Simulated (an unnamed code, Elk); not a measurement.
**Be by two all-electron programs**

```
CELL_PARAMETERS angstrom
-1.25312 1.25312 1.25312
1.25312 -1.25312 1.25312
1.25312 1.25312 -1.25312
ATOMIC_POSITIONS crystal
Be 0.00000 0.00000 0.00000
```

The conventional cell has a = 2.506 Å, b = 2.506 Å, c = 2.506 Å, α = 90.00°, β = 90.00°, γ = 90.00°. Around Be (atom 1) lie 8 Be at 2.17 Å.

The cell is the one relaxed in the Materials Project (mp-20), not relaxed further here; entries there can be hypothetical.

Levels of theory: DFT, PBE, all-electron LAPW, scalar-relativistic (unnamed code); DFT, PBE, all-electron APW+lo, Dirac cores, scalar-relativistic bands (Elk 11.2.3 with local patches).

For LAPW: a Γ-centred 23×23×23 k mesh, Fermi–Dirac smearing of 0.03 eV, basis error target 0.25 meV/atom, no spin polarisation. Elk uses a Γ-centred 18×18×18 k mesh, Fermi–Dirac smearing of 0.0544 eV, R·Kmax = 8 on the mean sphere radius, lmax = 10.

Levels are in eV from the Fermi level of each run, named by the unnamed code's filling and matched by band index.

| quantity | unnamed code | Elk | difference |
| --- | --- | --- | --- |
| highest filled level at N (0.000, 0.000, 0.500) | -5.261 | -5.254 | +0.007 |
| lowest empty level at N (0.000, 0.000, 0.500) | 0.329 | 0.344 | +0.015 |
| lowest empty level at P (0.250, 0.250, 0.250) | 0.558 | 0.572 | +0.014 |
| highest filled level at Γ (0.000, 0.000, 0.000) | -12.279 | -12.272 | +0.007 |

Q: How closely do the listed levels (all under 8 eV) agree, and where least?

A: On average within 11 meV; the largest difference is 15 meV, for the lowest empty level at N (0.000, 0.000, 0.500). Mesh, smearing or basis can differ between the runs, so the differences give a measure of numerical error and don't rank the programs.

Wall-clock times: unnamed code, 6.2 s on one thread of Arm Neoverse V2; time covers all that its run computed. The hosts were shared with other jobs. The unnamed code was a development build.
